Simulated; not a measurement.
**⁶⁵Cu nuclear quadrupole resonance in InCuSnS4**

Cell: a computed structure from the Materials Project (it need not be an observed phase).

```cif
data_InCuSnS4
_symmetry_space_group_name_H-M 'Imma'
_symmetry_Int_Tables_number 74
_cell_length_a 7.4952
_cell_length_b 7.4966
_cell_length_c 10.5610
_cell_angle_alpha 90.000
_cell_angle_beta 90.000
_cell_angle_gamma 90.000
loop_
_atom_site_label
_atom_site_type_symbol
_atom_site_symmetry_multiplicity
_atom_site_Wyckoff_symbol
_atom_site_fract_x
_atom_site_fract_y
_atom_site_fract_z
In In 4 b 0.5000 0.0000 0.0000
Cu Cu 4 e 0.5000 0.7500 0.3784
Sn Sn 4 c 0.7500 0.2500 0.2500
S7 S 8 h 0.0000 0.0046 0.2484
S9 S 8 i 0.2461 0.2500 0.4940
```

One atom of each set is listed; the run and its k-mesh use a cell of 14 atoms with edges of 7.48, 7.48, 7.48 Å.

Method: Kohn–Sham DFT, r2SCAN, plane waves and PAW, scalar-relativistic, 500 eV cutoff, Γ-centred 5×5×5 k-points, Fermi–Dirac smearing 0.02 eV.

⁶⁵Cu: I = 3/2, Q = -204.0 mb (year-2017 value). Static lattice, zero field.

Task: At which frequencies do the ⁶⁵Cu NQR lines lie?

Result: For I = 3/2 there is one line, ν = (|C_Q|/2)(1 + η²/3)^½.

```json
{"site": "Cu", "atoms": "2", "V_zz (10²¹ V/m²)": "1.41", "C_Q (MHz)": "-6.94", "η": "0.80", "line frequencies (MHz)": "3.82"}
```

Task: And for ⁶³Cu (I = 3/2, Q = -220.0 mb) on Cu?

Result: C_Q scales with Q to -7.49 MHz, with lines at 4.12 MHz.

Timing: the run behind this (14 atoms in its input) took 2.5 min (wall time) on one thread of AMD EPYC 7R13 (Zen 3). Command: `dft run input.yaml --threads 1 --pin off --max-ram 2560MiB --backend cpu --events-out ev --progress --plain --runs-dir out`. The host was shared, so the time is rough. The program was a development build.
